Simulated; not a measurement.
A plane-wave DFT run (scalar-relativistic PAW potentials unless the input names others): input and command.

```yaml
crystal:
  lattice:
    - [-2.5280647055, 2.5280647055, 2.0542127657]
    - [2.5280647055, -2.5280647055, 2.0542127657]
    - [2.5280647055, 2.5280647055, -2.0542127657]
  atoms:
    - { symbol: Mn, position: [0.6591915962, 0.1591915962, 0.8183831924] }
    - { symbol: Mn, position: [0.1591915962, 0.3408084038, 0.5] }
    - { symbol: Mn, position: [0.3408084038, 0.8408084038, 0.1816168076] }
    - { symbol: Mn, position: [0.8408084038, 0.6591915962, 0.5] }
    - { symbol: B, position: [0.25, 0.25, 0.0] }
    - { symbol: B, position: [0.75, 0.75, 0.0] }
basis:
  ecutwfc: 420
kpoints:
  mp_grid: { grid: [1, 1, 1] }
hamiltonian:
  xc: pbe
scf:
  occupations: { method: gaussian, width: 0.1 }
  max_iter: 75
output:
  forces: true
  eigenvalues: true
  stress: true
```

```bash
dft run input.yaml --threads 1 --pin off --max-ram 2560MiB --backend cpu --events-out ev --progress --plain --runs-dir out
```

Abridged log:
```
Basis set: ecut = 420 eV, 1003 PW (Γ), exchange–correlation on 60×60×60 points (8 copies of the dense FFT grid, shifted against one another)
Bands: 40, of which v1, the nominal top of the filled ones, is band 33 counted from 1 (32 counted from 0)
Symmetry: 16 space group operations
k-points: 1
SCF iter   1: F=—  HF=-15910.135516 eV  |F-HF|=—  |Δ(HF+E_count)|=         —  Δρ=7.26e-2  dr2=8.11e-1  ethr=1.77e-3  ⟨swp⟩=6.0  Hψ=140  notcnv=0
SCF iter   2: F=—  HF=-15909.787632 eV  |F-HF|=—  |Δ(HF+E_count)|=   3.48e-1  Δρ=2.50e-2  dr2=8.86e-2  ethr=1.23e-3  ⟨swp⟩=2.0  Hψ=64  notcnv=0  defer=2
SCF iter   3: F=—  HF=-15909.754111 eV  |F-HF|=—  |Δ(HF+E_count)|=   3.35e-2  Δρ=7.46e-3  dr2=1.79e-2  ethr=1.34e-4  ⟨swp⟩=2.0  Hψ=76  notcnv=0  defer=2
SCF iter   4: F=—  HF=-15909.750379 eV  |F-HF|=—  |Δ(HF+E_count)|=   3.73e-3  Δρ=1.64e-3  dr2=2.95e-4  ethr=2.71e-5  ⟨swp⟩=2.0  Hψ=59  notcnv=0  defer=2
SCF iter   5: F=—  HF=-15909.750379 eV  |F-HF|=—  |Δ(HF+E_count)|=   1.31e-7  Δρ=2.76e-4  dr2=2.70e-5  ethr=4.46e-7  ⟨swp⟩=2.0  Hψ=71  notcnv=0  defer=2
SCF iter   6: F=—  HF=-15909.750419 eV  |F-HF|=—  |Δ(HF+E_count)|=   3.91e-5  Δρ=2.47e-5  dr2=1.10e-7  ethr=4.10e-8  ⟨swp⟩=2.0  Hψ=57  notcnv=0  defer=2
SCF iter   7: F=-15909.750419 eV  HF=-15909.750419 eV  |F-HF|=2.20e-9  |Δ(HF+E_count)|=   1.44e-8  Δρ=5.91e-6  dr2=6.34e-9  ethr=1.52e-10  ⟨swp⟩=10.0  Hψ=167  notcnv=0
SCF 1 converged in 7 iterations: F = -15909.750419 eV  dr2 = 6.34e-9
SCF converged after 7 iterations
Free energy (F): -15909.750419 eV
Harris-Foulkes:  -15909.750419 eV  (|F-HF|=2.20e-9)
Internal energy: -15909.750400 eV  (E = F + TS)
E sigma→0 (E₀):  -15909.750409 eV
Entropy (-TS):   -0.000019 eV (-0.003 meV/atom)
Fermi energy:    19.694039 eV
--- Forces (eV/Å), atoms counted from 1 ---
  atom   1  Mn    -1.12509674    -1.12509674     0.00000000
  atom   2  Mn     1.12509674    -1.12509674     0.00000000
  atom   3  Mn     1.12509674     1.12509674     0.00000000
  atom   4  Mn    -1.12509674     1.12509674     0.00000000
  atom   5  B      0.00000000     0.00000000     0.00000000
  atom   6  B      0.00000000     0.00000000     0.00000000
--- Stress (GPa, compression-positive) ---
      -11.649289       0.000000       0.000000
        0.000000     -11.649289       0.000000
        0.000000       0.000000     -17.315625
  P = ⅓ Tr σ = -13.5381 GPa (-135.381 kbar)
```

Q: What is wrong with this input?

A: The fault is one k-point for a small cell (kpoints.mp_grid.grid: [12, 12, 12] → [1, 1, 1], the first being the value of the sound run). Setting it back cures it. The run converged all the same, with an energy at zero smearing 24.32 meV/atom below the reference's, pressure -13.54 GPa, largest force 1.591 eV/Å, gap on the mesh 0.60 eV, so convergence alone doesn't show that an input is right. A reference run on usual settings, whose relaxation ended at this geometry, converged, and the end of its own relaxation has pressure 0.00 GPa, largest force 0.000 eV/Å, no gap on the mesh.

It took 0.61 s on 1 thread of Arm Neoverse V1, with other jobs on the host, peak memory 0.26 GiB.